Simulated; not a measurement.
# Ni3Pt (Pm-3m): equation of state

Aim: the bulk modulus of Ni3Pt (Pm-3m) from energies at several volumes around the relaxed one.

Method: DFT PBE, scalar-relativistic, plane waves, PAW.

Spin polarisation is switched off on purpose; where the compound carries moments, volume, stiffness and gap are then not the real material's.

### Step 1. Starting point

Symmetry: Pm-3m, No. 221, cubic system. The conventional cell has a = 3.643 Å, b = 3.643 Å, c = 3.643 Å, α = 90.00°, β = 90.00°, γ = 90.00°. Around Ni (site symmetry 4/mmm) lie 8 Ni at 2.58 Å and 4 Pt at 2.58 Å. Pt (site symmetry m-3m) has 12 Ni at 2.58 Å as nearest neighbours.

Structure file:

```cif
data_structure
_symmetry_space_group_name_H-M 'Pm-3m'
_symmetry_Int_Tables_number 221
_cell_length_a 3.6433
_cell_length_b 3.6433
_cell_length_c 3.6433
_cell_angle_alpha 90.000
_cell_angle_beta 90.000
_cell_angle_gamma 90.000
_cell_volume 48.36
loop_
_atom_site_label
_atom_site_type_symbol
_atom_site_symmetry_multiplicity
_atom_site_Wyckoff_symbol
_atom_site_fract_x
_atom_site_fract_y
_atom_site_fract_z
_atom_site_occupancy
Ni1 Ni 3 c 0.50000 0.00000 0.50000 1
Pt1 Pt 1 a 0.00000 0.00000 0.00000 1
```

An earlier run at PBE left this cell at 12.090 Å³/atom and -0.01 GPa (12×12×12 mesh).

Volume factors to run: 0.980, 1.020, 0.960, 1.040.

### Step 2. Volume × 0.980

input.yaml reads:

```yaml
crystal:
  lattice:
    - [3.6188168426, 0.0, 0.0]
    - [0.0, 3.6188168426, 0.0]
    - [0.0, 0.0, 3.6188168426]
  atoms:
    - { symbol: Ni, position: [0.5, 0.0, 0.5] }
    - { symbol: Ni, position: [0.0, 0.5, 0.5] }
    - { symbol: Ni, position: [0.5, 0.5, 0.0] }
    - { symbol: Pt, position: [0.0, 0.0, 0.0] }
basis:
  ecutwfc: 420
  ecutrho_ratio: 4
kpoints:
  mp_grid: { grid: [12, 12, 12] }
hamiltonian:
  xc: pbe
scf:
  occupations: { method: gaussian, width: 0.05 }
output:
  forces: true
  stress: true
  eigenvalues: true
```

Launch:

```sh
dft run input.yaml --threads 1 --pin off --max-ram 2560MiB --backend cpu --events-out ev --progress --plain --runs-dir out
```

The runs that follow: Scaling the volume by 1.020; At 0.960 of the relaxed volume; Volume × 1.040.

Before running it: what results should come out? Wanted: V0; B0; B0′; scatter of the fit.

The runs gave:

```
          quantity           value
                V0  12.086 Å³/atom
                B0         215 GPa
               B0′             5.1
scatter of the fit  0.001 meV/atom
```

What this shows: A third-order Birch–Murnaghan fit puts the minimum at 12.09 Å³/atom with a bulk modulus of 215 GPa, a stiff solid. One per cent of compression takes about 2.2 GPa. These are values at 0 K without zero-point motion. Spin–orbit coupling is left out, though the cell holds Pt; in elements this heavy it can shift levels and gaps by tenths of an eV. Spin polarisation wasn't allowed in this run.

Time and hardware: 5 of the runs behind this (inputs of 4 atoms) took 9 to 73 s of wall time each (median 9.3 s), on one thread of Arm Neoverse V1. The hosts were shared, so the times are rough. The program was a development build.
